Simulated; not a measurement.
**What is wrong with this input? (SnAu)**

Someone meant to compute SnAu with PBEsol, plane waves and PAW and wrote this input.

```yaml
crystal:
  lattice:
    - [4.3139984447, 0.0, 0.0]
    - [-2.1569992223, 3.736032245, 0.0]
    - [0.0, 0.0, 5.512]
  atoms:
    - { symbol: Sn, position: [0.3333333333, 0.6666666667, 0.25] }
    - { symbol: Sn, position: [0.6666666667, 0.3333333333, 0.75] }
    - { symbol: Au, position: [0.0, 0.0, 0.0] }
    - { symbol: Au, position: [0.0, 0.0, 0.5] }
basis:
  ecutwfc: 420
kpoints:
  mp_grid: { grid: [12, 12, 8] }
hamiltonian:
  xc: pbesol
  functional: pbe
scf:
  occupations: { method: gaussian, width: 0.1 }
output:
  forces: true
  stress: true
  eigenvalues: true
```

Command:

```bash
dft run input.yaml --threads 1 --pin off --max-ram 2560MiB --backend cpu --events-out ev --progress --plain --runs-dir out
```

The program printed:

```text
Error: YAML parse error: error: line 17 column 3: unknown field `functional`, expected one of xc, dispersion, noncollinear_xc, pseudopotentials, hubbard, deformation_potential_offset, integrals
  --> <input>:17:3
   |
15 | hamiltonian:
16 |   xc: pbesol
17 |   functional: pbe
   |   ^ unknown field `functional`, expected one of xc, dispersion, noncollinear_xc, pseudopotentials, hubbard, deformation_potential_offset, integrals
18 | scf:
19 |   occupations: { method: gaussian, width: 0.1 }
   |
```

Question: Why did this happen?

Answer: The fault is a key that the program doesn't know. The parser takes only the keys that it knows. The cure is the key removed, its setting being given under the right name.

The change to the input:

```diff
 hamiltonian:
-  functional: pbe
```

The mended run converges, with a pressure of 1.58 GPa, no gap.

Time of the mended run: 22 s on 1 thread of Arm Neoverse V2 (shared host), peak memory 0.49 GiB.